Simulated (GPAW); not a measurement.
Runs of GPAW 26.7.0 on ZnO (zincite). It takes space group P6_3mc (No. 186, hexagonal). Conventional cell: a = 3.249 Å, b = 3.249 Å, c = 5.206 Å, α = 90.00°, β = 90.00°, γ = 120.00°. Zn (site symmetry 3m) has 4 O at 1.97 to 1.98 Å as nearest neighbours. O (site symmetry 3m) is surrounded by 4 Zn at 1.97 to 1.98 Å. 

```tsv
level	potentials or basis	cell	optimizer	fmax	max steps	eigensolver	target pressure	gap on the mesh (eV)	pressure (GPa)	relaxed volume (Å³/atom)	largest force (eV/Å)
BP86+D4	PAW data sets generated in the run's folder for this functional, pw	relaxed	LBFGS	0.02 eV/Å	40	-	-	(a)	0.1	11.73	-
BLYP+D3	PAW data sets generated in the run's folder for this functional, pw	relaxed	BFGS	0.02 eV/Å	40	davidson	-	0.87	0.1	12.27	0.01
SCAN	GPAW PAW data sets (gpaw-data 1.2.1), pw	relaxed	BFGS	0.02 eV/Å	40	-	-	1.18	0.0	11.73	0.01
AM05	PAW data sets generated in the run's folder for this functional, pw	relaxed to 2 GPa	LBFGS	0.01 eV/Å	100	-	2 GPa	(b)	2.0	-	-
mBEEF	GPAW PAW data sets (gpaw-data 1.2.1), pw	relaxed	BFGS	0.01 eV/Å	40	-	-	1.42	0.0	12.08	-
```

Alike in all rows: task relaxation of cell and atoms; no spin polarisation; k mesh 6 × 6 × 3; cutoff (eV) 800; smearing fermi-dirac 0.05 eV.

**Question.** Fill in the values left out.

**Answer.** (a) 0.82; (b) 0.83.

Caveats: the real-space grid changes only in steps as the cell moves; the PAW data sets were made with another functional, which shifts forces and pressure a little (some runs).

Runs at the PBE level aren't shown here.

Wall times with 4 atoms in the input: AM05 cell relaxation, 2.8 min; BLYP+D3 cell relaxation, 3 min; BP86+D4 cell relaxation, 4.4 min; mBEEF cell relaxation, 14 min; SCAN cell relaxation, 37 min. They ran on one thread of Arm Neoverse V1 or Arm Neoverse V2. Each time covers all that its run computed. The hosts were shared with other jobs.
